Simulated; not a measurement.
LaRu3Si2

Level of theory: DFT, PBE, scalar-relativistic, no spin polarisation; plane waves to 420 eV with PAW datasets, Γ-centred 6×6×4 mesh, 0.05 eV Gaussian smearing; PAW files: the program's generated set soft_2.

```
La Si Ru
1.0
     5.65283    0.00000    0.00000
    -2.82642    4.89550    0.00000
     0.00000    0.00000    7.27250
La Si Ru
2 4 6
Direct
  0.00000 0.00000 0.00000
  0.00000 0.00000 0.50000
  0.33333 0.66667 0.00000
  0.66667 0.33333 0.50000
  0.66667 0.33333 0.00000
  0.33333 0.66667 0.50000
  0.47962 0.00000 0.25000
  0.47962 0.47962 0.75000
  0.00000 0.47962 0.25000
  0.52038 0.00000 0.75000
  0.52038 0.52038 0.25000
  0.00000 0.52038 0.75000
```

The chain of runs began from a cell as deposited in COD, expanded in volume. The relaxation changed the space group from P63/m to P6_3/mcm (read at 0.02 Å), so the results may not describe the measured structure.

The cell above was scaled in volume, and shape and atoms were relaxed at each volume within its symmetry. Energies are counted from the cell above.

Cell and atoms are those of this level's equilibrium.

| V (Å³/atom) | ΔE (meV/atom) | P (GPa) |
| --- | --- | --- |
| 15.85 | 28.6 | 10.6 |
| 16.10 | 14.6 | 7.4 |
| 16.44 | 3.4 | 3.4 |
| 16.77 | 0.0 | 0.0 |
| 17.11 | 3.3 | -3.1 |
| 17.44 | ? | ? |
| 17.95 | 37.3 | -9.5 |
| 18.45 | 71.2 | -12.5 |

Question: Fill in the withheld row.

Answer: ΔE (meV/atom): 12.8, P (GPa): -5.9.

Question: What do the points give for the equilibrium volume, the bulk modulus and its pressure derivative (third-order Birch–Murnaghan)?

Answer: V0 = 16.76 Å³/atom, B0 = 164 GPa, B0′ isn't fixed: the energies give 5.1, and a fit of the pressures differs by over 0.35.

B0·V0 = 164.1 GPa × 16.76 Å³ = 17.17 eV/atom sets the scale: near the minimum ΔE ≈ ½ B0 V0 x², with x = V/V0 − 1, and a pressure of 1.6 GPa squeezes the volume by about 1 %. At the ends of the curve: x = −5.5 % predicts 25.6 meV/atom and the run gives 28.6; x = +10.0 % predicts 86.7 meV/atom and the run gives 71.2. The lopsidedness is anharmonic: atoms resist being pushed together more than being pulled apart.

No spin–orbit coupling, a notable omission for heavy elements. The run is a metal.

Wall time of the runs with 12 atoms in the input, where recorded: PBE fixed-volume relaxation (7 runs), 29 s to 1.7 min each; PBE single point, 56 s. They ran on 4 threads of AMD EPYC 7R43 (Zen 3). Launch command: `dft run input.yaml --threads 4 --pin off --max-ram 8192MiB --backend cpu --events-out ev --progress --plain --runs-dir out`. Each time covers all that its run computed. The hosts were shared, and the program was a development build.
